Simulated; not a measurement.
**A run on TaAs2 that went wrong**

Intended: TaAs2, PBE, plane waves and PAW. The input:

```yaml
crystal:
  lattice:
    - [4.683749572, -1.7099525662, 0.0]
    - [4.683749572, 1.7099525662, 0.0]
    - [-3.8745662758, 0.0, 6.7702717248]
  atoms:
    - { symbol: Ta, position: [0.84251006, 0.84251006, 0.80383671] }
    - { symbol: Ta, position: [0.15748994, 0.15748994, 0.19616329] }
    - { symbol: As, position: [0.13975319, 0.13975319, 0.52783753] }
    - { symbol: As, position: [0.86024681, 0.86024681, 0.47216247] }
    - { symbol: As, position: [0.5943456, 0.5943456, 0.89408287] }
    - { symbol: As, position: [0.4056544, 0.4056544, 0.10591713] }
basis:
  ecutwfc: 420
kpoints:
  mp_grid: { grid: [12, 12, 6] }
hamiltonian:
  xc: pbe96
scf:
  occupations: { method: gaussian, width: 0.1 }
output:
  forces: true
  stress: true
  eigenvalues: true
```

Command:

```bash
dft run input.yaml --threads 1 --pin off --max-ram 2560MiB --backend cpu --events-out ev --progress --plain --runs-dir out
```

From the log:

```text
Error: YAML parse error: error: line 18 column 7: hamiltonian.xc: unknown variant `pbe96`, expected one of `lda`, `lda-pw`, `pw92`, `pbe`, `pbesol`, `rpbe`, `revpbe`, `blyp`, `pbe0`, `revpbe0`, `b3lyp`, `b3lyp5`, `hse06`, `wpbeh`, `hiss`, `lc_wpbe`, `cam_b3lyp`, `hf`, `r2scan`, `r2scanh`, `r2scan0`, `r2scan50`
  --> <input>:18:7
   |
16 |   mp_grid: { grid: [12, 12, 6] }
17 | hamiltonian:
18 |   xc: pbe96
   |       ^ hamiltonian.xc: unknown variant `pbe96`, expected one of `lda`, `lda-pw`, `pw92`, `pbe`, `pbesol`, `rpbe`, `revpbe`, `blyp`, `pbe0`, `revpbe0`, `b3lyp`, `b3lyp5`, `hse06`, `wpbeh`, `hiss`, `lc_wpbe`, `cam_b3lyp`, `hf`, `r2scan`, `r2scanh`, `r2scan0`, `r2scan50`
19 | scf:
20 |   occupations: { method: gaussian, width: 0.1 }
   |
```

Question: What is wrong, and how is it cured?

Answer: The fault is a functional's name that the program doesn't know. The name isn't in the program's list. The cure is a listed name.

The change to the input:

```diff
 hamiltonian:
-  xc: pbe96
+  xc: pbe
```

The mended run converges, with a pressure of 2.12 GPa, no gap.

The mended run took 82 s on 1 thread of Intel(R) Xeon(R) Processor @ 2.70GHz (shared host), peak memory 1.1 GiB.